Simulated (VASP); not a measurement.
Set up this calculation in VASP 6.6.1, as the native input.

```yaml
Task: single point
Functional: PBE
Potentials_or_basis: VASP PAW PBE potentials, release 64 (W_sv, O)
Cutoff: 520 eV
k_mesh: 4 × 4 × 7
Occupations: gaussian, width 0.05 eV
Spin: collinear spin, twin_end start
Starting_moments: "[0.59, 0.59, -0.01, -0.01, -0.01, -0.01] μB"
Hubbard_terms: W d U = 4.0 eV
Dipole_correction: no
Further_INCAR_settings: ALGO = Fast; EDIFF = 1e-06; NBANDS = 39
```

The structure of WO2 lies in POSCAR:

```
WO2
1.0
    4.8600002000      0.0000000000      0.0000000000
    0.0000000000      4.8600002000      0.0000000000
    0.0000000000      0.0000000000      2.7700001100
W O
2 4
Direct
    0.0000000000      0.0000000000      0.0000000000
    0.5000000000      0.5000000000      0.5000000000
    0.3000000000      0.3000000000      0.0000000000
    0.2000000000      0.8000000000      0.5000000000
    0.7000000000      0.7000000000      0.0000000000
    0.8000000000      0.2000000000      0.5000000000
```

These files were run (other wordings do the same):

INCAR

```
SYSTEM = WO2
ALGO = Fast
EDIFF = 1E-6
ENCUT = 520
GGA = PE
ISIF = 2
ISMEAR = 0
ISPIN = 2
LASPH = .True.
LCHARG = .False.
LDAU = .True.
LDAUJ = 0 0
LDAUL = 2 -1
LDAUPRINT = 1
LDAUTYPE = 2
LDAUU = 4 0
LMAXMIX = 4
LORBIT = 11
LREAL = .False.
LWAVE = .False.
MAGMOM = 0.59 0.59 -0.01 -0.01 -0.01 -0.01
NBANDS = 39
NELM = 150
PREC = Accurate
SIGMA = 0.05
```

KPOINTS

```
k-points
0
Gamma
  4 4 7
  0 0 0
```

Potentials or basis: VASP PAW PBE potentials, release 64 (W_sv, O).

Command:

```sh
$ cat potpaw_PBE.64/W_sv/POTCAR potpaw_PBE.64/O/POTCAR > POTCAR
$ mpirun -np 1 vasp_std > vasp.out
```

It gave:

```
Pressure                                              : 30.1 GPa
Largest force                                         : 3.997 eV/Å
Band gap on the k mesh                                : none (metal or under the smearing width)
Net moment                                            : 0.58 μB per cell
Site moments                                          : W +0.27; O -0.01 μB
Valence electrons inside the program's atomic spheres : W 12.02; O 5.13
```

Caveat: the pressure on the cell as given is tens of GPa; forces of over 1 eV/Å show positions far from the minimum, so gaps and moduli don't describe the material at rest.

Wall time 5.3 min on 1 thread of AMD EPYC 9R45 96-Core Processor (Zen 5), with other jobs on the host, peak memory 0.23 GiB.
